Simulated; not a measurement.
**SnSeS: straining the crystal, biaxial strain in the a-b plane**

The task here is to estimate one member of a computed series from the others.

Method: DFT PBE, scalar-relativistic, plane waves, PAW.

## The structure to begin with

The structure is trigonal, space group P3m1 (No. 156). Conventional cell: a = 3.760 Å, b = 3.760 Å, c = 6.364 Å, α = 90.00°, β = 90.00°, γ = 120.00°. Sn (site symmetry 3m) has 3 S at 2.61 Å and 3 Se at 2.69 Å as nearest neighbours. Around Se (site symmetry 3m) lie 3 Sn at 2.69 Å. S (site symmetry 3m) has 3 Sn at 2.61 Å as nearest neighbours.

Coordinates:

```xyz
3
Lattice="3.7602 0.0000 0.0000 -1.8801 3.2564 0.0000 0.0000 0.0000 6.3640" Properties=species:S:1:pos:R:3 pbc="T T T"
Sn    0.0000    2.1710    0.0487
Se    0.0000    0.0000    4.8221
S     1.8801    1.0855    1.4933
```

The structure comes from the Materials Project (structure only).

Set-up of the first run:

(A quick probe on a coarse mesh, which set the mesh and smearing, is not shown.)

File input.yaml:

```yaml
crystal:
  lattice:
    - [3.76020271, 0.0, 0.0]
    - [-1.880101355, 3.2564310702, 0.0]
    - [0.0, 0.0, 6.36402501]
  atoms:
    - { symbol: Sn, position: [0.33333333, 0.66666667, 0.00764606] }
    - { symbol: Se, position: [0.0, 0.0, 0.7577104] }
    - { symbol: S, position: [0.66666667, 0.33333333, 0.23464454] }
basis:
  ecutwfc: 420
kpoints:
  mp_grid: { grid: [9, 9, 4] }
hamiltonian:
  xc: pbe
scf:
  occupations: { method: gaussian, width: 0.02 }
output:
  forces: true
  stress: true
  eigenvalues: true
relax:
  adjacent_minimum: "off"
  f_tol: 0.005
  max_steps: 80
  cell: { stress_tol: 0.05 }
```

Steps of the session up to this table: Relaxing cell and atoms; Relaxation repeated from the new cell; Zero strain; Seeking the band edges; The cell strained by -1.0 %; Seeking the band edges at -1.0 %; At +1.0 %; Seeking the band edges at +1.0 %; Strain -2.0 %; Seeking the band edges at -2.0 %; The cell strained by +2.0 %; The gap over the whole zone at +2.0 %; The cell strained by -3.0 %; The gap over the whole zone at -3.0 %; At +3.0 %; The gap over the whole zone at +3.0 %.

One table of the session follows, with a row left open; its other results are not shown here.

| strain (%) | ΔE (meV/atom) | a (Å) | b (Å) | c (Å) |
| --- | --- | --- | --- | --- |
| -3.0 | 19.5 | 3.675 | 3.675 | 7.165 |
| -2.0 | 8.3 | 3.713 | 3.713 | 7.112 |
| -1.0 | 2.0 | 3.750 | 3.750 | 7.057 |
| +0.0 | 0.0 | 3.788 | 3.788 | 6.910 |
| +1.0 | 2.0 | 3.826 | 3.826 | 6.908 |
| +2.0 | ? | ? | ? | ? |
| +3.0 | 17.0 | 3.902 | 3.902 | 6.781 |

Estimate the missing values for strain (%) = +2.0.

Worked estimate for «ΔE (meV/atom)». A straight line through the neighbours (1.0, 2.0) and (3.0, 17.0) gives 2.0 + (17.0 − 2.0) × (2.0 − 1.0) / (3.0 − 1.0) = 9.5; a parabola fitted to 3 rows on both sides gives 7.7.

The run gave: ΔE (meV/atom): 7.8; a (Å): 3.864; b (Å): 3.864; c (Å): 6.827. In «ΔE (meV/atom)» the line misses by +1.7 and the parabola by -0.1.

ΔE is over the unstrained cell. Stress in GPa, positive in compression, on the Cartesian axes of the input. Gaps are Kohn-Sham gaps over the whole zone (d direct, i indirect).

To keep in mind: One edge grew alone, across layers that this level holds without a dispersion term. The gap runs from 0.69 eV at -3.0 % through 0.92 to 1.08 eV at +3.0 %. Layers here are held mostly by dispersion, which this level lacks, so their spacing and the stiffness across them are unreliable there.

Timing: 17 timed runs behind this (inputs of 3 atoms) took 3.3 to 65 s of wall time each (median 16 s), on one thread (processor not recorded). Among them: PBE single point (2 runs), 3.3 to 6.3 s each; PBE cell relaxation (8 runs), 14 to 65 s each. Each time covers all that its run computed. The program was a development build.
